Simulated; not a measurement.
# PtS (P4_2/mmc): reference runs

Aim: a first look at PtS with PBEsol, on the cell as given and on a disturbed one.

All numbers are computed with an electronic-structure code; they aren't measurements. Logs are shortened: lines on timing, memory, paths and dates and some standing lists are left out, and cuts for length are marked.

**1. The structure**

The structure is tetragonal, space group P4_2/mmc (No. 131). The conventional cell has a = 3.494 Å, b = 3.494 Å, c = 6.116 Å, α = 90.00°, β = 90.00°, γ = 90.00°. Pt (site symmetry mmm) has 4 S at 2.32 Å as nearest neighbours. S (site symmetry -4m2) is surrounded by 4 Pt at 2.32 Å.

The cell comes from a database or a generator and needn't be the stable form of this composition.

**2. Single point, PBEsol**

Contents of input.yaml:

```yaml
crystal:
  lattice:
    - [3.49446173, 0.0, 0.0]
    - [0.0, 3.49446173, 0.0]
    - [0.0, 0.0, 6.11629389]
  atoms:
    - { symbol: Pt, position: [0.0, 0.5, 0.0] }
    - { symbol: Pt, position: [0.5, 0.0, 0.5] }
    - { symbol: S, position: [0.0, 0.0, 0.25] }
    - { symbol: S, position: [0.0, 0.0, 0.75] }
kpoints:
  mp_grid: { grid: [8, 8, 5] }
scf:
  occupations: { method: fermi_dirac, width: 0.05 }
hamiltonian:
  xc: pbesol
  pseudopotentials: { kind: all_electron, lapw: { basis_error: 0.001 } }
output:
  forces: true
  stress: true
  eigenvalues: true
  populations: true
```

Potentials or basis: all-electron LAPW, scalar-relativistic.

Command:

```bash
dft run input.yaml --threads 2 --pin off --max-ram 8192MiB --backend cpu --events-out ev --progress --plain --runs-dir out
```

Standard output:

```text
Warning: RAYON_NUM_THREADS=2 ignored (pool sized by the plan → 2); use --threads N
Pt: projections on atomic orbitals take those of the free atom 1s2 2s2 2p6 3s2 3p6 3d10 4s2 4p6 4d10 4f14 5s2 5p6 5d9 6s1, of charge +0.00 (hamiltonian.pseudopotentials.projection_atoms)
S: projections on atomic orbitals take those of the free atom 1s2 2s2 2p6 3s2 3p4, of charge +0.00 (hamiltonian.pseudopotentials.projection_atoms)
LAPW: plane waves up to 8.961 Å⁻¹, error target 1.0e-3 eV per atom; small_component_spin mean_spin; S in spheres of 1.006 Å, 14 of its electrons in bands, Dirac shells []; Pt in spheres of 1.316 Å, 42 of its electrons in bands, Dirac shells [] (how accurate: hamiltonian.pseudopotentials.lapw.basis_error, Limitations)
Engine: dft, x86_64-unknown-linux-gnu
Pseudopotentials: kind: all_electron
Pseudopotential: Pt, LAPW, valence charge 42, lapw/all_electron/scalar/gaussian/Pt, Koelling and Harmon's equation, gaussian nucleus
Pseudopotential: S, LAPW, valence charge 14, lapw/all_electron/scalar/gaussian/S, Koelling and Harmon's equation, gaussian nucleus
Functional definition: PBEsol
  exchange = pbesol_x
  correlation = pbesol_c
Crystal: 4 atoms, lattice volume = 74.688 Å³
Basis set: ecut = 305.9067653612648 eV, 861 PW (Γ), exchange–correlation at level 2
Bands: 68, of which v1, the nominal top of the filled ones, is band 56 counted from 1 (55 counted from 0)
Symmetry: 16 space group operations
Space group: P42/mmc (ITA 131), of the structure as read, at distance tolerance 4.2e-5 Å
k-points: 45 of 320
Non-local potential: Pt, projectors of the file, none
Non-local potential: S, projectors of the file, none
Initial density: superposition of atomic densities (chi_scale 0.1, normalization cell, long waves kept (reshape's long-wave potential 0.00 eV rms))
Initial wavefunctions: plane waves of lowest kinetic energy (no species holds an atomic orbital)
Functional: x = pbesol(κ = 0.804, μ = 0.12345679012345678), c = pbesol(β = 0.046)
iter 1 solved again at ethr=9.64e-4 eV; its pass at ethr=1.00e-1 eV (dr2=1.08e0 eV) is discarded
SCF iter   1: F=—  HF=-1023330.209620 eV  |F-HF|=—  |Δ(HF+E_count)|=         —  Δρ=4.08e-2  dr2=1.08e0  ethr=9.64e-4  ⟨swp⟩=2.0  Hψ=19337  notcnv=0
preconditioner: auto → Resta (q_TF=auto, 2.919 Å⁻¹)  ε∞=5.1  [insulator: Δε(μ)=0.523 eV  Ē_g=12.004 eV  σ=0.050 eV  W_gap=0.98  n_scr=36 (ndim 8)  ℏωp=24.3 eV  f_vac=0.181  D(μ)=0.00/eV (n_scr^D=0)  ε∞_Penn≈5.1]
SCF iter   2: F=—  HF=-1023329.453379 eV  |F-HF|=—  |Δ(HF+E_count)|=   7.56e-1  Δρ=2.03e-2  dr2=3.47e-1  ethr=9.64e-4  ⟨swp⟩=3.0  Hψ=9312  notcnv=0
SCF iter   3: F=—  HF=-1023329.180937 eV  |F-HF|=—  |Δ(HF+E_count)|=   2.72e-1  Δρ=1.24e-2  dr2=6.15e-2  ethr=3.10e-4  ⟨swp⟩=2.0  Hψ=9090  notcnv=0
SCF iter   4: F=—  HF=-1023329.165157 eV  |F-HF|=—  |Δ(HF+E_count)|=         —  Δρ=3.65e-3  dr2=9.12e-3  ethr=5.49e-5  ⟨swp⟩=2.0  Hψ=8553  notcnv=0
the basis was enlarged: its passes take 1.5 MiB over the memory plan, 2 of 2 planned eigensolver slots
SCF iter   5: F=—  HF=-1023329.162621 eV  |F-HF|=—  |Δ(HF+E_count)|=   2.54e-3  Δρ=1.43e-3  dr2=1.81e-3  ethr=8.14e-6  ⟨swp⟩=2.0  Hψ=8560  notcnv=0
SCF iter   6: F=—  HF=-1023329.162714 eV  |F-HF|=—  |Δ(HF+E_count)|=   9.36e-5  Δρ=4.30e-4  dr2=1.90e-4  ethr=1.61e-6  ⟨swp⟩=2.0  Hψ=8557  notcnv=0
iter 7 solved again at ethr=1.09e-8 eV; its pass at ethr=1.70e-7 eV (dr2=1.22e-5 eV) is discarded
SCF iter   7: F=—  HF=-1023329.162798 eV  |F-HF|=—  |Δ(HF+E_count)|=   8.34e-5  Δρ=1.17e-4  dr2=1.22e-5  ethr=1.09e-8  ⟨swp⟩=2.0  Hψ=14918  notcnv=0
SCF iter   8: F=—  HF=-1023329.162807 eV  |F-HF|=—  |Δ(HF+E_count)|=   9.66e-6  Δρ=3.62e-5  dr2=1.24e-6  ethr=1.09e-8  ⟨swp⟩=3.0  Hψ=8869  notcnv=0
SCF iter   9: F=-1023329.162808 eV  HF=-1023329.162808 eV  |F-HF|=5.66e-8  |Δ(HF+E_count)|=   6.82e-7  Δρ=1.01e-5  dr2=8.88e-8  ethr=1.10e-9  ⟨swp⟩=3.0  Hψ=8957  notcnv=0
SCF 1 converged in 9 iterations: F = -1023329.162808 eV  dr2 = 8.88e-8
the search or the solves at the SCF's close seem to have found levels that the self-consistency loop had missed (the run counts 1). By its estimate they hold under 1e-12 electrons; where the run keeps them, the occupations were computed again with them
SCF converged after 9 iterations
Free energy (F): -1023329.162808 eV
Harris-Foulkes:  -1023329.162808 eV  (|F-HF|=5.66e-8)
Internal energy: -1023329.162658 eV  (E = F + TS)
E sigma→0 (E₀):  -1023329.162733 eV
Entropy (-TS):   -0.000150 eV (-0.037 meV/atom)
Fermi energy:    15.038491 eV
--- Per-component energies (eV) ---
  E_band       = -10081.542096
  E_kinetic    = 1159135.447933
  E_xc         = -20467.659419
  E_electrostatic = -2161996.951173  (all electrons and nuclei)
  E_smearing   = -0.000150  (= −TS)
  E_closure    = 0.000000  (closes the sum)
  E_atoms      = -1023304.690450  (free atoms, spherical and without spin; not in F)
  Σ components = -1023329.162808   (vs F -1023329.162808, Δ=0.00e0)
  Basis errors (estimates in eV, not in F): energy 4.6e-4 per atom: plane waves 4.2e-4 (2.5e-4 summed), levels above the bands 1.8e-98, relativity 8.4e-8, radial functions 4.3e-5, core shells 5.3e-7; eigenvalues (radial functions only) 1.6e-6; not estimated: angular momenta, meshes, grids; target (lapw.basis_error) 1.0e-3; muffin-tin radii S 1.006 Å, Pt 1.316 Å
--- Forces (eV/Å), atoms counted from 1 ---
  atom   1  Pt    -0.00000000     0.00000000     0.00000000
  atom   2  Pt    -0.00000000     0.00000000     0.00000000
  atom   3  S      0.00000000     0.00000000     0.00000000
  atom   4  S      0.00000000     0.00000000     0.00000000
  max |Σ_I F_I| component: 1.73e-29 eV/Å
--- Stress (GPa, compression-positive) ---
       -2.487080       0.000000       0.000000
        0.000000      -2.487080       0.000000
        0.000000       0.000000      -3.933897
  P = ⅓ Tr σ = -2.9694 GPa (-29.694 kbar)
--- Band table (eV; the first three rows and the last of 45) ---
  k-point 0: bands = ["-288.1404", "-288.1404", "-287.9923", "-287.9923", "-287.9070", "-287.9070", "-287.8811", "-287.8811", "-287.8722", "-287.8722", "-191.4114", "-191.4114", "-136.5006", "-136.5005", "-136.4705", "-136.4705", "-136.4705", "-136.4705", "-83.3867", "-83.3866", "-52.0687", "-52.0687", "-52.0666", "-52.0666", "-51.9449", "-51.9449", "-51.8440", "-51.8440", "-51.8300", "-51.8300", "-51.8031", "-51.8031", "-51.8003", "-51.8003", "-37.8830", "-37.8830", "-37.8012", "-37.7915", "-37.0769", "-37.0769", "-0.5924", "1.5811", "5.9604", "8.5388", "8.5388", "10.5215", "11.4436", "11.8669", "12.0777", "12.0777", "12.6190", "12.6190", "12.6590", "12.8856", "12.9649", "13.3396", "18.2199", "18.2199", "18.3377", "19.8878", "21.7076", "21.8470", "22.3103", "22.3103", "24.7680", "25.5732", "27.2686", "28.0911"]
  k-point 1: bands = ["-288.1404", "-288.1404", "-287.9923", "-287.9923", "-287.9070", "-287.9070", "-287.8811", "-287.8811", "-287.8722", "-287.8722", "-191.4114", "-191.4114", "-136.5006", "-136.5005", "-136.4705", "-136.4705", "-136.4705", "-136.4705", "-83.3867", "-83.3866", "-52.0687", "-52.0687", "-52.0666", "-52.0666", "-51.9449", "-51.9449", "-51.8440", "-51.8440", "-51.8300", "-51.8300", "-51.8031", "-51.8031", "-51.8003", "-51.8003", "-37.8830", "-37.8830", "-37.8003", "-37.7924", "-37.0769", "-37.0769", "-0.4518", "1.2431", "6.5015", "8.5599", "8.5599", "10.2133", "11.5286", "11.5977", "11.5977", "11.7559", "12.6869", "12.7602", "12.9343", "13.0701", "13.3213", "13.3213", "17.5782", "17.5782", "18.8888", "20.1191", "21.6147", "21.6789", "23.0931", "23.0931", "24.8280", "25.5946", "27.4325", "27.8699"]
  k-point 2: bands = ["-288.1404", "-288.1404", "-287.9923", "-287.9923", "-287.9070", "-287.9070", "-287.8811", "-287.8811", "-287.8722", "-287.8722", "-191.4114", "-191.4114", "-136.5006", "-136.5006", "-136.4705", "-136.4705", "-136.4705", "-136.4705", "-83.3866", "-83.3866", "-52.0687", "-52.0687", "-52.0666", "-52.0666", "-51.9449", "-51.9449", "-51.8440", "-51.8440", "-51.8300", "-51.8300", "-51.8031", "-51.8031", "-51.8003", "-51.8003", "-37.8830", "-37.8830", "-37.7979", "-37.7949", "-37.0769", "-37.0769", "-0.0449", "0.5721", "7.7450", "8.5962", "8.5962", "9.1584", "11.2252", "11.2252", "11.7088", "11.7387", "12.5491", "12.6572", "12.7612", "12.8556", "14.2529", "14.2529", "16.5118", "16.5118", "19.9515", "20.5143", "21.2612", "21.3622", "24.5775", "24.5775", "25.0502", "25.4128", "26.8971", "26.8971"]
  k-point 44: bands = ["-288.1404", "-288.1404", "-287.9923", "-287.9923", "-287.9070", "-287.9070", "-287.8811", "-287.8811", "-287.8722", "-287.8722", "-191.4114", "-191.4114", "-136.5006", "-136.5005", "-136.4705", "-136.4705", "-136.4705", "-136.4705", "-83.3861", "-83.3861", "-52.0686", "-52.0686", "-52.0666", "-52.0666", "-51.9449", "-51.9449", "-51.8440", "-51.8440", "-51.8301", "-51.8301", "-51.8031", "-51.8031", "-51.8004", "-51.8004", "-37.9039", "-37.9023", "-37.7929", "-37.7929", "-37.0892", "-37.0884", "1.1995", "1.2522", "8.2497", "8.2497", "8.9474", "9.1711", "9.3381", "9.3381", "11.7196", "12.1590", "12.4259", "12.4259", "13.5365", "13.5365", "14.5968", "14.5968", "16.0157", "16.9816", "17.4484", "18.6998", "20.6500", "20.6500", "23.5969", "23.5969", "25.1004", "26.1751", "27.4508", "27.6173"]
--- Löwdin populations: 4 sites ---
  site symbol       q [e]
     0     Pt     77.7106
     1     Pt     77.7106
     2      S     16.1178
     3      S     16.1178
  spilling = 0.001826 (of n_electrons = 188.000000)
```

Run time: 54 s. Hardware: 2 threads of Intel Xeon at 2.50GHz (Skylake/Cascade Lake), shared host; peak memory 0.72 GiB.

Results:

| Quantity | Value |
| --- | --- |
| Free energy | -1023329.1628 eV |
| Pressure | -3.0 GPa |
| Band gap on the k mesh | 0.45 eV, direct |

Caveat: spin-orbit coupling is left out, which moves the levels of the heavy elements; an odd mesh through Γ misses points on the zone boundary, where band edges often lie.

**3. Single point, PBEsol (atoms moved at random, drawn with an rms of 0.05 Å)**

input.yaml: that of step 2 with these lines changed.

```diff
@@ -6,6 +6,6 @@
   atoms:
-    - { symbol: Pt, position: [0.0, 0.5, 0.0] }
-    - { symbol: Pt, position: [0.5, 0.0, 0.5] }
-    - { symbol: S, position: [0.0, 0.0, 0.25] }
-    - { symbol: S, position: [0.0, 0.0, 0.75] }
+    - { symbol: Pt, position: [0.03214, 0.514937, 0.003486] }
+    - { symbol: Pt, position: [0.494337, 0.00818, 0.500578] }
+    - { symbol: S, position: [0.001162, -0.016268, 0.252555] }
+    - { symbol: S, position: [-0.018884, -0.004422, 0.75215] }
 kpoints:
```

Potentials or basis: all-electron LAPW, scalar-relativistic.

Command:

```bash
dft run input.yaml --threads 2 --pin off --max-ram 8192MiB --backend cpu --events-out ev --progress --plain --runs-dir out
```

Standard output:

```text
Warning: RAYON_NUM_THREADS=2 ignored (pool sized by the plan → 2); use --threads N
Pt: projections on atomic orbitals take those of the free atom 1s2 2s2 2p6 3s2 3p6 3d10 4s2 4p6 4d10 4f14 5s2 5p6 5d9 6s1, of charge +0.00 (hamiltonian.pseudopotentials.projection_atoms)
S: projections on atomic orbitals take those of the free atom 1s2 2s2 2p6 3s2 3p4, of charge +0.00 (hamiltonian.pseudopotentials.projection_atoms)
LAPW: plane waves up to 9.389 Å⁻¹, error target 1.0e-3 eV per atom; small_component_spin mean_spin; S in spheres of 0.974 Å, 14 of its electrons in bands, Dirac shells []; Pt in spheres of 1.265 Å, 48 of its electrons in bands, Dirac shells [] (how accurate: hamiltonian.pseudopotentials.lapw.basis_error, Limitations)
[... 2 set-up lines as earlier in the session ...]
[... 64 lines left out ...]
  k-point 161: bands = ["-500.4902", "-500.4842", "-500.4667", "-500.4560", "-500.2830", "-500.2737", "-288.1385", "-288.1305", "-287.9917", "-287.9837", "-287.9067", "-287.8994", "-287.8815", "-287.8722", "-287.8710", "-287.8629", "-191.4305", "-191.3778", "-136.5189", "-136.4913", "-136.4888", "-136.4688", "-136.4366", "-136.4352", "-83.3890", "-83.3788", "-52.0673", "-52.0648", "-52.0600", "-52.0564", "-51.9447", "-51.9361", "-51.8437", "-51.8359", "-51.8297", "-51.8224", "-51.8045", "-51.8016", "-51.7933", "-51.7911", "-37.9033", "-37.9015", "-37.7988", "-37.7792", "-37.1005", "-37.0852", "1.1778", "1.2843", "8.1891", "8.2492", "8.9801", "9.0699", "9.3607", "9.4808", "11.7049", "12.1324", "12.4288", "12.4547", "13.5519", "13.6161", "14.5516", "14.5912", "15.9974", "16.9694", "17.4189", "18.6535", "20.6542", "20.7212", "23.5008", "23.6091", "25.1855", "26.1305", "27.4849", "27.5855", "29.3884"]
--- Löwdin populations: 4 sites ---
  site symbol       q [e]
     0     Pt     77.7046
     1     Pt     77.7084
     2      S     16.1054
     3      S     16.1328
  spilling = 0.001856 (of n_electrons = 188.000000)
```

It took 7.4 min on 2 threads of Intel Xeon at 2.50GHz (Skylake/Cascade Lake), shared host; peak memory 1.6 GiB.

Results:

- Free energy: -1023328.9607 eV
- Pressure: -2.5 GPa
- Largest force: 2.085 eV/Å
- Band gap on the k mesh: 0.43 eV, direct

Forces on the atoms (eV/Å):
```
Pt  -1.031 -1.793 -0.263
Pt  -0.566 -0.691  0.161
S    0.397  1.492  0.092
S    1.199  0.991  0.010
```

Stress tensor (GPa, compression positive):
```
-2.53 -0.45  2.18
-0.45 -1.91  1.41
 2.18  1.41 -2.95
```

Caveat: spin-orbit coupling is left out, which moves the levels of the heavy elements; an odd mesh through Γ misses points on the zone boundary, where band edges often lie.
